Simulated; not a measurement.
**Zn₃CdS₄: consecutive steps of a trajectory**

Theory: DFT PBE, scalar-relativistic, plane waves, PAW. Cutoff 420 eV, shifted (0.5, 0.5, 0.5 steps) 2×2×2 k-points, Fermi–Dirac smearing of 0.039 eV. The mesh is coarse. No spin polarisation.

16 atoms, starting at 1.01 times the perfect crystal's volume (space group P-43m, the cell as given, not relaxed at this level); Langevin thermostat at 450 K (friction 0.05 fs⁻¹), fixed cell; 58 steps of 1.5 fs. The run is short and not equilibrated.

Positions in Å, velocities in 0.01 Å/fs, forces in eV/Å; dE is the potential energy from the first frame shown.

```xyz
16
Lattice="-5.5293 5.5293 0.0000 0.0000 5.5293 -5.5293 -5.5293 0.0000 -5.5293" Properties=species:S:1:pos:R:3:v100:R:3:forces:R:3 pbc="T T T" time_fs=57.00 dE_eV=0.0000 T_K=407
Zn   -0.0279    2.7587   -2.7330   -0.4502    0.2554    0.0544   -0.1734   -0.1859   -0.2637
Zn   -5.5632    2.8702   -2.8153    0.0416    0.0161    0.0007    0.6442    0.1427    0.0323
Zn   -2.7923    5.6257   -2.7666   -0.1265    0.2893    0.0277    0.3044    0.1678    0.5932
Zn   -2.8057    0.0382   -2.7481   -0.1474    0.2002    0.2772    0.1170   -0.0504   -0.1964
Zn   -2.7467    2.8114   -0.0482    0.4170   -0.1256    0.1563    0.5029   -0.1751   -0.1498
Zn   -2.6416    2.8648   -5.5816    0.1272    0.0241   -0.4927   -0.5124    0.3554    0.5687
Cd   -5.4945    5.5444   -5.5475    0.1213    0.4189   -0.0088    0.2787    0.4255    0.0190
Cd    0.1117    0.0458    0.1151    0.2756    0.0858    0.2061   -0.0594   -0.3327    0.0343
S    -3.9268    7.0643   -4.0785    0.1803    0.0025   -0.2987   -1.1697   -0.0781   -0.1340
S    -4.0119    1.5749   -4.0787   -0.0877   -0.0155   -0.4952    0.1084   -0.0053    0.1746
S    -6.9486    4.1385   -4.1257   -0.0534   -0.1993   -0.0609   -0.2681    0.2187    0.0322
S    -1.4983    4.1995   -3.9877    0.3430   -0.5567    0.1881    0.7634   -0.5121   -0.3137
S    -4.0938    4.0567   -7.0241    0.4049    0.1688   -0.5692    0.1305    0.3523    0.2736
S    -4.0007    4.1413   -1.4247   -0.0392   -0.1979   -0.0574   -0.3746    0.1226   -0.1460
S    -6.8597    7.1961   -6.9221    0.4690    0.0325   -0.5078   -0.0487   -1.2055   -0.3115
S    -1.3800    1.3125   -1.4071   -0.1193   -0.0602   -0.0708   -0.2432    0.7601   -0.2128
16
Lattice="-5.5293 5.5293 0.0000 0.0000 5.5293 -5.5293 -5.5293 0.0000 -5.5293" Properties=species:S:1:pos:R:3:v100:R:3:forces:R:3 pbc="T T T" time_fs=58.50 dE_eV=-0.0013 T_K=360
Zn   -0.0337    2.7627   -2.7320   -0.3255    0.2852    0.0748   -0.1315   -0.2050   -0.2531
Zn   -5.5625    2.8709   -2.8148    0.0446    0.0868    0.0769    0.6836    0.1727   -0.0234
Zn   -2.7952    5.6299   -2.7663   -0.2636    0.2631    0.0108    0.3378    0.1114    0.5738
Zn   -2.8078    0.0407   -2.7445   -0.1313    0.1347    0.2066    0.1367   -0.0326   -0.2509
Zn   -2.7415    2.8093   -0.0453    0.2869   -0.1598    0.2317    0.4838   -0.1435   -0.1936
Zn   -2.6397    2.8647   -5.5875    0.1310   -0.0439   -0.2963   -0.4830    0.3459    0.5616
Cd   -5.4932    5.5507   -5.5480    0.0514    0.4128   -0.0477    0.2827    0.3712    0.0201
Cd    0.1160    0.0467    0.1184    0.3040    0.0427    0.2322   -0.1018   -0.3681   -0.0052
S    -3.9241    7.0656   -4.0817    0.1807    0.1615   -0.1339   -1.2040   -0.0846   -0.1049
S    -4.0113    1.5749   -4.0866    0.1693    0.0171   -0.5637    0.1422    0.0283    0.2206
S    -6.9491    4.1367   -4.1272   -0.0085   -0.0372   -0.1297   -0.2312    0.2664    0.0198
S    -1.4934    4.1936   -3.9848    0.3045   -0.2371    0.1917    0.7011   -0.4484   -0.3347
S    -4.0867    4.0597   -7.0314    0.5404    0.2225   -0.4072    0.0614    0.3262    0.3297
S    -4.0011    4.1391   -1.4268   -0.0207   -0.1034   -0.2183   -0.3492    0.1278   -0.1278
S    -6.8529    7.1961   -6.9314    0.4382   -0.0224   -0.7313   -0.1232   -1.2184   -0.2358
S    -1.3813    1.3117   -1.4071   -0.0598   -0.0361    0.0646   -0.2054    0.7507   -0.1965
16
Lattice="-5.5293 5.5293 0.0000 0.0000 5.5293 -5.5293 -5.5293 0.0000 -5.5293" Properties=species:S:1:pos:R:3:v100:R:3:forces:R:3 pbc="T T T" time_fs=60.00 dE_eV=0.0029 T_K=447
Zn   -0.0387    2.7655   -2.7304   -0.3327    0.0779    0.1423   -0.0890   -0.2073   -0.2360
Zn   -5.5621    2.8728   -2.8154    0.0060    0.1602   -0.1660    0.7239    0.1931   -0.0775
Zn   -2.7984    5.6326   -2.7664   -0.1680    0.1014   -0.0182    0.3768    0.0543    0.5669
Zn   -2.8100    0.0414   -2.7411   -0.1648   -0.0333    0.2408    0.1696    0.0061   -0.2978
Zn   -2.7376    2.8055   -0.0406    0.2318   -0.3468    0.3891    0.4703   -0.0946   -0.2446
Zn   -2.6370    2.8638   -5.5910    0.2211   -0.0748   -0.1679   -0.4461    0.3370    0.5341
Cd   -5.4929    5.5571   -5.5488   -0.0164    0.4442   -0.0630    0.3017    0.3339    0.0128
Cd    0.1208    0.0477    0.1222    0.3361    0.0840    0.2770   -0.1377   -0.4067   -0.0530
S    -3.9197    7.0667   -4.0818    0.3985   -0.0172    0.1253   -1.2572   -0.0822   -0.0940
S    -4.0074    1.5750   -4.0969    0.3563   -0.0024   -0.8066    0.1555    0.0570    0.2888
S    -6.9479    4.1383   -4.1294    0.1721    0.2562   -0.1697   -0.2143    0.2850    0.0143
S    -1.4894    4.1892   -3.9837    0.2293   -0.3375   -0.0410    0.6619   -0.3993   -0.3435
S    -4.0778    4.0638   -7.0368    0.6459    0.3269   -0.3083   -0.0223    0.2851    0.3749
S    -4.0016    4.1359   -1.4312   -0.0370   -0.3172   -0.3654   -0.3248    0.1283   -0.0852
S    -6.8467    7.1956   -6.9414    0.3789   -0.0451   -0.6072   -0.1897   -1.2205   -0.1641
S    -1.3821    1.3126   -1.4050   -0.0400    0.1568    0.2248   -0.1785    0.7308   -0.1962
16
Lattice="-5.5293 5.5293 0.0000 0.0000 5.5293 -5.5293 -5.5293 0.0000 -5.5293" Properties=species:S:1:pos:R:3:v100:R:3:forces:R:3 pbc="T T T" time_fs=61.50 dE_eV=0.0106 T_K=462
Zn   -0.0446    2.7676   -2.7280   -0.4578    0.2066    0.1781   -0.0367   -0.1974   -0.2197
Zn   -5.5617    2.8743   -2.8176    0.0543    0.0437   -0.1293    0.7594    0.2117   -0.1203
Zn   -2.8003    5.6333   -2.7669   -0.0833   -0.0175   -0.0548    0.4021    0.0057    0.5757
Zn   -2.8122    0.0406   -2.7388   -0.1235   -0.0833    0.0608    0.2095    0.0683   -0.3388
Zn   -2.7329    2.7999   -0.0350    0.3908   -0.4033    0.3659    0.4468   -0.0340   -0.2897
Zn   -2.6343    2.8629   -5.5945    0.1509   -0.0385   -0.2966   -0.4121    0.3249    0.5031
Cd   -5.4938    5.5638   -5.5498   -0.0983    0.4513   -0.0763    0.3385    0.3030    0.0028
Cd    0.1253    0.0479    0.1268    0.2613   -0.0614    0.3406   -0.1765   -0.4490   -0.1158
S    -3.9154    7.0669   -4.0786    0.1716    0.0527    0.2946   -1.3070   -0.0664   -0.1015
S    -4.0048    1.5753   -4.1083   -0.0179    0.0502   -0.7165    0.1838    0.0818    0.3650
S    -6.9449    4.1428   -4.1310    0.2260    0.3354   -0.0390   -0.2182    0.2795    0.0057
S    -1.4872    4.1856   -3.9835    0.0594   -0.1509    0.0702    0.6441   -0.3651   -0.3522
S    -4.0676    4.0684   -7.0415    0.7091    0.2812   -0.3111   -0.1215    0.2387    0.4154
S    -4.0028    4.1317   -1.4363   -0.1298   -0.2471   -0.3261   -0.2922    0.1287   -0.0265
S    -6.8398    7.1948   -6.9504    0.5475   -0.0684   -0.5939   -0.2565   -1.2158   -0.1048
S    -1.3822    1.3164   -1.4023    0.0193    0.3375    0.1336   -0.1634    0.6851   -0.1983
16
Lattice="-5.5293 5.5293 0.0000 0.0000 5.5293 -5.5293 -5.5293 0.0000 -5.5293" Properties=species:S:1:pos:R:3:v100:R:3:forces:R:3 pbc="T T T" time_fs=63.00 dE_eV=0.0175 T_K=459
Zn   -0.0513    2.7708   -2.7251   -0.4347    0.2215    0.1997    0.0173   -0.1901   -0.2099
Zn   -5.5610    2.8761   -2.8189    0.0425    0.1946   -0.0372    0.7888    0.2195   -0.1548
Zn   -2.8020    5.6326   -2.7681   -0.1474   -0.0680   -0.1022    0.4084   -0.0296    0.5897
Zn   -2.8143    0.0390   -2.7372   -0.1608   -0.1263    0.1523    0.2559    0.1456   -0.3777
Zn   -2.7275    2.7943   -0.0285    0.3282   -0.3408    0.4901    0.4140    0.0270   -0.3318
Zn   -2.6323    2.8639   -5.5987    0.1058    0.1660   -0.2701   -0.3717    0.2943    0.4709
Cd   -5.4946    5.5699   -5.5510   -0.0012    0.3630   -0.0735    0.3726    0.2704    0.0015
Cd    0.1282    0.0475    0.1315    0.1278    0.0113    0.2801   -0.2059   -0.4788   -0.1758
S    -3.9131    7.0682   -4.0751    0.1357    0.1168    0.1854   -1.3432   -0.0618   -0.1050
S    -4.0041    1.5776   -4.1180    0.1127    0.2592   -0.5637    0.2217    0.0852    0.4210
S    -6.9410    4.1454   -4.1309    0.2948    0.0110    0.0451   -0.2312    0.2926   -0.0139
S    -1.4862    4.1822   -3.9829    0.0800   -0.2969    0.0111    0.6303   -0.3344   -0.3699
S    -4.0578    4.0722   -7.0466    0.5885    0.2319   -0.3719   -0.2161    0.2002    0.4593
S    -4.0067    4.1256   -1.4416   -0.3859   -0.5618   -0.3717   -0.2426    0.1488    0.0400
S    -6.8323    7.1921   -6.9589    0.4474   -0.2878   -0.5381   -0.3396   -1.1994   -0.0412
S    -1.3820    1.3239   -1.3994    0.0138    0.6704    0.2477   -0.1587    0.6104   -0.2025
16
Lattice="-5.5293 5.5293 0.0000 0.0000 5.5293 -5.5293 -5.5293 0.0000 -5.5293" Properties=species:S:1:pos:R:3:v100:R:3:forces:R:3 pbc="T T T" time_fs=64.50 dE_eV=0.0240 T_K=493
Zn   -0.0576    2.7729   -2.7214   -0.4038    0.0536    0.2940    0.0731   -0.1792   -0.2063
Zn   -5.5594    2.8790   -2.8208    0.1668    0.1889   -0.2161    0.7990    0.1992   -0.1711
Zn   -2.8037    5.6316   -2.7701   -0.0707   -0.0640   -0.1692    0.4107   -0.0700    0.6098
Zn   -2.8168    0.0368   -2.7345   -0.1695   -0.1613    0.2144    0.3067    0.2341   -0.4273
Zn   -2.7231    2.7905   -0.0210    0.2639   -0.1683    0.5182    0.3863    0.0823   -0.3769
Zn   -2.6303    2.8665   -5.6029    0.1679    0.1774   -0.2840   -0.3282    0.2567    0.4283
Cd   -5.4947    5.5755   -5.5514   -0.0147    0.3765    0.0177    0.3946    0.2422    0.0065
Cd    0.1298    0.0472    0.1354    0.0795   -0.0511    0.2453   -0.2157   -0.4899   -0.2226
S    -3.9106    7.0697   -4.0728    0.2032    0.0898    0.1211   -1.3844   -0.0687   -0.0906
S    -4.0010    1.5834   -4.1269    0.3004    0.5058   -0.6335    0.2295    0.0458    0.4587
S    -6.9375    4.1463   -4.1305    0.1771    0.1098    0.0072   -0.2453    0.3249   -0.0314
S    -1.4850    4.1771   -3.9821    0.0745   -0.3840    0.0845    0.6212   -0.2861   -0.3866
S    -4.0498    4.0772   -7.0511    0.4863    0.4353   -0.2251   -0.3009    0.1476    0.5010
S    -4.0119    4.1159   -1.4474   -0.3024   -0.7258   -0.3987   -0.1900    0.2087    0.1072
S    -6.8261    7.1872   -6.9666    0.3826   -0.3639   -0.4848   -0.4116   -1.1628    0.0017
S    -1.3832    1.3343   -1.3965   -0.1793    0.7089    0.1454   -0.1451    0.5151   -0.2003
16
Lattice="-5.5293 5.5293 0.0000 0.0000 5.5293 -5.5293 -5.5293 0.0000 -5.5293" Properties=species:S:1:pos:R:3:v100:R:3:forces:R:3 pbc="T T T" time_fs=66.00 dE_eV=0.0294 T_K=410
Zn   -0.0630    2.7730   -2.7167   -0.3084   -0.0336    0.3388    0.1266   -0.1558   -0.2125
Zn   -5.5557    2.8825   -2.8242    0.3208    0.2731   -0.2448    0.7865    0.1703   -0.1776
Zn   -2.8040    5.6313   -2.7722    0.0291    0.0203   -0.1021    0.4083   -0.1030    0.6309
Zn   -2.8195    0.0344   -2.7320   -0.1857   -0.1639    0.1210    0.3568    0.3249   -0.4735
Zn   -2.7200    2.7893   -0.0133    0.1402    0.0152    0.5009    0.3577    0.1161   -0.4141
Zn   -2.6285    2.8680   -5.6079    0.0674    0.0283   -0.3908   -0.2869    0.2400    0.4001
Cd   -5.4941    5.5806   -5.5511    0.0883    0.3106    0.0138    0.3964    0.2167    0.0090
Cd    0.1307    0.0463    0.1386    0.0434   -0.0660    0.1788   -0.2221   -0.4857   -0.2583
S    -3.9101    7.0692   -4.0720   -0.1446   -0.1645   -0.0207   -1.4091   -0.0627   -0.0713
S    -3.9962    1.5907   -4.1362    0.3476    0.4664   -0.5958    0.2132   -0.0140    0.4892
S    -6.9368    4.1471   -4.1301   -0.0876    0.0007    0.0491   -0.2393    0.3581   -0.0430
S    -1.4840    4.1729   -3.9802    0.0584   -0.1783    0.1715    0.6205   -0.2488   -0.4136
S    -4.0431    4.0829   -7.0539    0.3991    0.3141   -0.1569   -0.3793    0.0897    0.5319
S    -4.0164    4.1066   -1.4529   -0.3044   -0.5181   -0.3326   -0.1460    0.2781    0.1660
S    -6.8217    7.1836   -6.9739    0.2031   -0.1223   -0.4795   -0.4498   -1.1316    0.0202
S    -1.3852    1.3461   -1.3944   -0.0782    0.8693    0.1342   -0.1333    0.4078   -0.1836
```

Task: What is the next frame? The thermostat's random kicks make it one of many possible.

Result:
```xyz
16
Lattice="-5.5293 5.5293 0.0000 0.0000 5.5293 -5.5293 -5.5293 0.0000 -5.5293" Properties=species:S:1:pos:R:3:v100:R:3:forces:R:3 pbc="T T T" time_fs=67.50 dE_eV=0.0317 T_K=406
Zn   -0.0681    2.7720   -2.7129   -0.3795   -0.1016    0.1659    0.1754   -0.1252   -0.2211
Zn   -5.5512    2.8861   -2.8277    0.2863    0.2102   -0.2198    0.7636    0.1327   -0.1766
Zn   -2.8038    5.6316   -2.7740    0.0004    0.0188   -0.1398    0.4043   -0.1268    0.6520
Zn   -2.8212    0.0310   -2.7295   -0.0424   -0.2913    0.2135    0.3927    0.4134   -0.5152
Zn   -2.7175    2.7899   -0.0047    0.1903    0.0577    0.6437    0.3227    0.1365   -0.4430
Zn   -2.6275    2.8692   -5.6126    0.0724    0.1337   -0.2366   -0.2464    0.2325    0.3830
Cd   -5.4923    5.5846   -5.5509    0.1582    0.2241    0.0203    0.3824    0.1946    0.0054
Cd    0.1307    0.0452    0.1407   -0.0448   -0.0807    0.1013   -0.2321   -0.4744   -0.2932
S    -3.9131    7.0668   -4.0714   -0.2475   -0.1467    0.0949   -1.4070   -0.0404   -0.0602
S    -3.9917    1.5974   -4.1469    0.2427    0.4292   -0.8413    0.1917   -0.0722    0.5355
S    -6.9371    4.1490   -4.1285    0.0482    0.2593    0.1685   -0.2269    0.3793   -0.0565
S    -1.4830    4.1706   -3.9781    0.0740   -0.1294    0.1127    0.6189   -0.2245   -0.4434
S    -4.0378    4.0868   -7.0553    0.3075    0.2152   -0.0220   -0.4494    0.0438    0.5468
S    -4.0203    4.0994   -1.4577   -0.2140   -0.4391   -0.3065   -0.1070    0.3332    0.2196
S    -6.8193    7.1806   -6.9795    0.1157   -0.2734   -0.2725   -0.4587   -1.1025    0.0185
S    -1.3884    1.3588   -1.3937   -0.3498    0.8106   -0.0380   -0.1243    0.3000   -0.1517
```

Wall time of the runs with 16 atoms in the input: PBE single point, 1.9 s; PBE dynamics run, 90 s. They ran on 4 threads (processor not recorded). Launch command: `dft run input.yaml --threads 4 --pin off --max-ram 5120MiB --backend cpu --events-out ev --progress --plain --runs-dir out`. Each time covers all that its run computed. The program was a development build.
